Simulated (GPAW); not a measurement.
Set up this calculation in GPAW 26.7.0, as an ASE script.

```yaml
Task: equation of state
Functional: r2SCAN
Potentials_or_basis: GPAW PAW data sets (gpaw-data 1.2.1)
Cutoff: 800 eV
Basis: pw
k_mesh: 5 × 5 × 4
Occupations: fermi-dirac, width 0.05 eV
Spin: no spin polarisation
Ranks: 4
Maxiter: 150
Eos_scales: "[0.94, 0.96, 0.98, 1.0, 1.02, 1.04, 1.06]"
```

Crystal: PbO (Litharge).

```
CELL_PARAMETERS angstrom
3.99000 0.00000 0.00000
0.00000 3.99000 0.00000
0.00000 0.00000 5.01000
ATOMIC_POSITIONS crystal
Pb 0.50000 0.00000 0.76000
Pb 0.00000 0.50000 0.24000
O 0.50000 0.50000 0.00000
O 0.00000 0.00000 0.00000
```

One way to write it, as run:

run.py

```python
from ase import Atoms
from ase.eos import EquationOfState
from ase.io import Trajectory
from ase.units import GPa
from ase.parallel import parprint
from gpaw import GPAW, PW

atoms = Atoms(['Pb', 'Pb', 'O', 'O'],
              cell=[[3.99, 0.0, 0.0],
                    [0.0, 3.99, 0.0],
                    [0.0, 0.0, 5.01]],
              scaled_positions=[[0.5, 0.0, 0.76],
                                [0.0, 0.5, 0.24],
                                [0.5, 0.5, 0.0],
                                [0.0, 0.0, 0.0]],
              pbc=True)

traj = Trajectory('eos.traj', 'w')
volumes, energies = [], []
for x in [0.94, 0.96, 0.98, 1.0, 1.02, 1.04, 1.06]:
    a = atoms.copy()
    a.set_cell(atoms.cell * x**(1 / 3), scale_atoms=True)
    calc = GPAW(mode=PW(800),
                xc='MGGA_X_R2SCAN+MGGA_C_R2SCAN',
                kpts={'size': (5, 5, 4), 'gamma': True},
                occupations={'name': 'fermi-dirac', 'width': 0.05},
                nbands=33,
                convergence={'density': 1e-05, 'energy': 1e-05},
                maxiter=150,
                txt=f'eos-{x:.2f}.txt')
    a.calc = calc
    energies.append(a.get_potential_energy(force_consistent=True))
    volumes.append(a.get_volume())
    p = -a.get_stress()[:3].mean() / GPa
    calc.write(f'eos-{x:.2f}.gpw')
    traj.write(a)
    parprint(f'{x:.2f} {volumes[-1]:10.4f} A^3 {energies[-1]:14.6f} eV {p:9.3f} GPa', flush=True)

v0, e0, B = EquationOfState(volumes, energies, eos='birchmurnaghan').fit()
parprint(f'V0 = {v0:.4f} A^3, E0 = {e0:.6f} eV, B0 = {B / GPa:.2f} GPa')
```

Potentials or basis: GPAW PAW data sets (gpaw-data 1.2.1), pw.

Run with:

```console
$ OMP_NUM_THREADS=1 mpirun -n 4 gpaw python run.py
```

Results of the run:

```yaml
Equilibrium_volume: "19.80 Å³/atom (rough: see the caveat)"
Bulk_modulus_at_fixed_shape_and_positions: 87 GPa (rough)
```

Caveat: the cell was scaled at fixed shape and fractional positions, which overstates the stiffness of a crystal with free parameters, most of all of layers and chains; the PAW data sets were made with another functional, which shifts forces and pressure a little.

Wall time 2.8 min on 4 MPI ranks on Intel(R) Xeon(R) 6975P-C (Granite Rapids), on a shared host, peak memory 0.89 GiB a rank.
